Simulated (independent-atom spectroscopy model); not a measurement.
**YNi₂P₂: calculated X-ray and electron spectroscopy data**

Density 6.41 g/cm³ (from a cell in the Crystallography Open Database); formula mass 268 g/mol; mass fractions Y 33.1 %, Ni 43.8 %, P 23.1 %.

**Photon attenuation.** Computed as the mass-weighted sum of elemental attenuation coefficients from the Elam tables.

| hν (keV) | μ/ρ (cm²/g) | half-value layer (mm) | photo (%) | coherent (%) | incoherent (%) |
| --- | --- | --- | --- | --- | --- |
| 2 | 1212 | 0.000892 | 99.6 | 0.4 | 0.0 |
| 5 | 291.2 | 0.00371 | 99.0 | 0.9 | 0.0 |
| 10 | 123.5 | 0.00875 | 98.8 | 1.2 | 0.1 |
| 17.6 | 53.24 | 0.0203 | 98.4 | 1.4 | 0.2 |
| 20 | 38.05 | 0.0284 | 98.1 | 1.6 | 0.3 |
| 50 | 3.107 | 0.348 | 90.8 | 4.9 | 4.3 |
| 78.9 | 0.9376 | 1.15 | 78.4 | 7.4 | 14.2 |
| 122.1 | 0.3559 | 3.04 | 55.9 | 9.0 | 35.1 |
| 150 | 0.2489 | 4.35 | 43.1 | 8.8 | 48.1 |
| 661.7 | 0.07459 | 14.5 | 2.3 | 1.7 | 96.0 |

**Core-loss edges.** Simulated for a thin specimen: atoms × partial cross section (first Born approximation, Dirac-Hartree-Slater continuum), single scattering, no white lines or giant resonances. The tabulated P 2p energy lies about 5 eV above that of elemental phosphorus, near the values of phosphates. Listed are K, p, d and f edges from 35 to 3200 eV; where a pair is split by more than 0.35 of the window only the lower edge is given, and overlap of windows is ignored.

Conditions: 80 keV beam, collection semi-angle 10 mrad, window 200 eV.

```
edge (eV)  assignment  relative intensity  cross section (b)
       66     Ni M2,3                44.4              44600
      135      P L2,3               100.0             100000
      156      Y M4,5                48.8              98100
      299      Y M2,3                 4.1               8150
      853     Ni L2,3                 2.1               2090
     2080        Y L3               0.040               80.1
     2146         P K               0.033               32.8
```

**X-ray optical constants.** Computed refractive index n = 1 − δ + iβ (Henke tables, independent atoms, no near-edge structure). The attenuation length counts photoabsorption alone, and no critical angle is given where β exceeds 0.3 δ.

```
hν (eV)          δ          β  attenuation length (μm)  critical angle (°)
    222  1.039e-02  1.054e-02                   0.0422                   –
    343  6.513e-03  4.034e-03                   0.0713                   –
    413  4.943e-03  2.493e-03                   0.0958                   –
  929.7  1.064e-03  5.011e-04                    0.212                   –
 1253.6  6.969e-04  1.986e-04                    0.396                2.14
   1740  3.667e-04  6.356e-05                    0.892                1.55
   2660  1.674e-04  3.577e-05                     1.04                1.05
 8047.8  1.828e-05  6.173e-07                     19.9               0.346
22162.9  2.535e-06  8.161e-08                     54.5               0.129
```

The total electron density is 1.80 per Å³.

**Photoelectron survey.** Peak areas are calculated for a homogeneous solid (computed cross sections, dipole angular factors, TPP-2M paths, tabulated binding energies of the elements, no chemical shifts). The TPP-2M gap parameter is set to 0, which shortens the paths if the solid is an insulator. The tabulated P 2p energy lies about 5 eV above that of elemental phosphorus, near the values of phosphates. At this photon energy non-dipole terms are ignored and TPP-2M is extrapolated. Listed are full shells bound by more than 14 eV, with kinetic energy above 150 eV and area above 1 % of the strongest (a doublet is listed only if both partners pass the cuts on binding and kinetic energy, and then whole if its stronger partner passes 1 %); Auger lines and the 2s levels of N, O and F are left out, and shallow levels are bands in real solids.

Conditions: photon energy 5414.7 eV, 90° between source and analyser.

Peaks as binding energy (eV) (assignment, relative intensity): 23.1 (Y 4p3/2, 2.1), 24.4 (Y 4p1/2, 1.2), 43.8 (Y 4s, 2.5), 66.2 (Ni 3p3/2, 6.0), 68.0 (Ni 3p1/2, 3.2), 110.8 (Ni 3s, 11.1), 135.3 (P 2p3/2, 1.3), 136.2 (P 2p1/2, 0.69), 155.8 (Y 3d5/2, 2.7), 157.7 (Y 3d3/2, 1.9), 189.3 (P 2s, 9.2), 298.8 (Y 3p3/2, 16.1), 310.6 (Y 3p1/2, 8.8), 392.0 (Y 3s, 15.1), 852.7 (Ni 2p3/2, 43.2), 870.0 (Ni 2p1/2, 23.1), 1008.6 (Ni 2s, 65.0), 2080.0 (Y 2p3/2, 84.2), 2145.5 (P 1s, 100.0), 2156.0 (Y 2p1/2, 45.2), 2373.0 (Y 2s, 56.1).
